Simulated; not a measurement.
# GdMg: the effect of starting spin order

Crystal: GdMg.

```
Gd Mg
1.0
     3.82400    0.00000    0.00000
     0.00000    3.82400    0.00000
     0.00000    0.00000    3.82400
Gd Mg
1 1
Direct
  0.00000 0.00000 0.00000
  0.50000 0.50000 0.50000
```

Alike in all runs:

- Program: an electronic-structure code
- Task: single point
- Functional: PBE
- Potentials or basis: built-in PAW
- Cutoff: 420 eV (not typed: the program's choice for these potentials)
- k mesh: 7 × 7 × 7
- Occupations: fermi-dirac, width 0.05 eV

```csv
starting spin order,spin,starting moments,energy over the lowest run (meV/atom),pressure (GPa),final net moment (μB),final largest site moment (μB)
spin off,no spin polarisation,-,?,?,?,?
fm,"collinear spin, ferromagnetic start","[7.0, 0.0] μB",0.0,0.3,7.54,7.18
random,"collinear spin, random start","[-6.5, 0.0] μB",0.0,0.3,-7.54,7.18
```

Q: What does the run with starting spin order spin off give?

A: Energy over the lowest run 3749.5 meV/atom; pressure 1.0 GPa; final net moment 0.00 μB; final largest site moment 0.00 μB.

Timing: 3 timed runs behind this (PBE single point; inputs of 2 atoms) took 1.1 to 2.4 s of wall time each, on 2 threads of Arm Neoverse V2. The hosts were shared with other jobs. The program was a development build.
